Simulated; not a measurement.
The system is TiCo3.

```
CELL_PARAMETERS angstrom
3.57100 0.00000 0.00000
0.00000 3.57100 0.00000
0.00000 0.00000 3.57100
ATOMIC_POSITIONS crystal
Co 0.50000 0.50000 0.00000
Co 0.50000 0.00000 0.50000
Co 0.00000 0.50000 0.50000
Ti 0.00000 0.00000 0.00000
```

Base run:

| Quantity | Value |
| --- | --- |
| Program | unnamed code |
| Functional | PBE |
| Potentials or basis | built-in PAW |
| Cutoff | 420 eV (not typed: the program's choice for these potentials) |
| k mesh | 6 × 6 × 6 |
| Occupations | fermi-dirac, width 0.05 eV |
| Spin | collinear spin, ferromagnetic start |
| Starting moments | [1.4857142857, 1.4857142857, 1.4857142857, 0.7428571429] μB |
| Fixed moment | 5.2 μB |

Its results: pressure 18.7 GPa; site moments Co +1.65; Ti +0.11 μB.

The run is repeated on the same cell with these changes: fixed moment from 5.2 μB to 3.5 μB; moments at the start from [1.49, 1.49, 1.49, 0.74] to [1.0, 1.0, 1.0, 0.5]. What comes out?

Pressure 9.4 GPa; site moments Co +1.27; Ti -0.22 μB.

Caveats: the total moment is fixed, so each spin has its own Fermi level; the thresholds are loose for stress; the starting moments weren't kept (some runs).

Timing: of two timed runs behind this (PBE single point; inputs of 4 atoms), the shorter took 2.3 s of wall time and the longer 3 s, on 2 threads of Arm Neoverse V2. Launch command: `dft run input.yaml --threads 2 --pin off --max-ram 5632MiB --backend cpu --events-out ev --progress --plain --runs-dir out`. The hosts were shared with other jobs. The program was a development build.
